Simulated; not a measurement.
# Al₂Os: what symmetry allows forces and stress to be

```
CELL_PARAMETERS angstrom
-1.50926 1.50926 4.22035
1.50926 -1.50926 4.22035
1.50926 1.50926 -4.22035
ATOMIC_POSITIONS crystal
Al 0.34752 0.34752 0.00000
Al 0.65248 0.65248 0.00000
Os 0.00000 0.00000 0.00000
```

Method: DFT PBE, scalar-relativistic, plane waves, PAW.

Settings: cutoff 420 eV, Γ-centred mesh 16×16×16 on the computed 3-atom cell, Gaussian smearing of 0.05 eV; no spin polarisation.

This distorted cell has space group I4/mmm, with 16 operations.

Without a calculation: in which directions can each atom feel a force?

A force must be left unchanged by every operation that keeps its atom in place, so it lies in the space that those operations leave fixed. Atoms that the group maps onto each other feel forces of one size.
| atom | site symmetry | operations at the site | equivalent to atom | allowed force (Cartesian) |
| --- | --- | --- | --- | --- |
| Al1 | 4mm | 8 | 1 | along (0.00, 0.00, 1.00) |
| Al2 | 4mm | 8 | 1 | along (0.00, 0.00, 1.00) |
| Os3 | 4/mmm | 16 | 3 | none |

That leaves 1 independent force component of 9. A relaxation in this cell that keeps the symmetry moves the atoms in these directions alone.

And the stress tensor?

It must be invariant under the point group, which leaves 2 independent components: yz, xz, xy vanish; xx = yy.

Do the computed values obey this?

Yes. Forces (eV/Å):
```
Al1  0.000  0.000 -1.774
Al2  0.000  0.000  1.774
Os3  0.000  0.000  0.000
```

Stress (GPa, compression positive, xx yy zz yz xz xy): 29.61 29.61 19.97 0.00 0.00 0.00. The program imposes the same operations on density, forces and stress, so this confirms the analysis and is no independent test of the calculation.

Spin–orbit coupling is left out, which can shift energies with elements as heavy as these.

Timing: the PBE single point behind this (3 atoms in its input) took 10 s on one thread (processor not recorded). The program was a development build.
